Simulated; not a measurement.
## Ideal shear of a crystal plane in SO2

All numbers below come from DFT PBE+D3(BJ), scalar-relativistic, plane waves, PAW. The runs took a 420 eV cutoff, a Γ-centred 5×5×2 mesh and Gaussian smearing (0.05 eV). No spin polarisation. Energies are free energies at this smearing, counted from the undisturbed cell; pressure is positive in compression.

The undisturbed cell (relaxed at this level):

```
CELL_PARAMETERS angstrom
0.00000 -2.95496 -3.09023
0.00000 2.95496 -3.09023
12.19433 0.00000 0.00000
ATOMIC_POSITIONS crystal
S 0.00368 0.00368 0.62500
S 0.00368 0.00368 0.12500
S 0.50368 0.50368 0.87500
S 0.50368 0.50368 0.37500
O 0.72654 0.03377 0.69436
O 0.72654 0.03377 0.19436
O 0.03377 0.72654 0.05564
O 0.03377 0.72654 0.55564
O 0.22654 0.53377 0.80564
O 0.22654 0.53377 0.30564
O 0.53377 0.22654 0.94436
O 0.53377 0.22654 0.44436
```

The cut lies on the cell's a–b face, a (1 0 0) plane (indices in the standard cell, whose axes needn't be the Cartesian ones shown) of area 18.26 Å², between layers 1.36 Å apart. Vector c is tilted by f times 1·a + 0·b (length 4.276 Å) with the atoms' Cartesian places fixed: one unrelaxed fault a cell. The traction is dγ/du, the slope of γ against the slip u in Å. Some rows repeat others by symmetry and weren't run.

| f | γ (mJ/m²) | traction (GPa) |
| --- | --- | --- |
| 0.0000 | 0 | 0.0 |
| 0.1000 | 28 | 1.3 |
| 0.2000 | 116 | 2.8 |
| 0.3000 | 262 | 3.8 |
| 0.4000 | 412 | 2.8 |
| 0.5000 | 477 | 0.0 |
| 0.6000 | 412 | -2.8 |
| 0.7000 | 262 | -3.8 |
| 0.8000 | 116 | -2.8 |
| 0.9000 | 28 | -1.3 |

Read off the first barrier and the stress needed to climb it, and compare with Frenkel's sinusoid.

The first sampled maximum lies at f = 0.500, a slip of 2.14 Å, with γ ≈ 477 mJ/m², which stands in for the unstable fault energy γ_us, and the steepest sampled slope before it is 3.8 GPa. A sinusoid γ = γ_us sin²(πu/λ) with its maximum there has λ = 4.28 Å and a largest slope πγ_us/λ = 3.5 GPa (1 mJ/m² per Å = 0.01 GPa).

Is there a metastable fault on this line?

Apart from points where γ returns to about zero, no local minimum shows among the samples, so at this sampling the line offers no fault for a dislocation to split on; a fault can still lie off the line.

The cut is rigid; relaxing the faces lowers these energies and usually the stresses.

Cost: 6 runs of about 2.5 core-minutes in all, on Arm Neoverse V1 (shared hosts).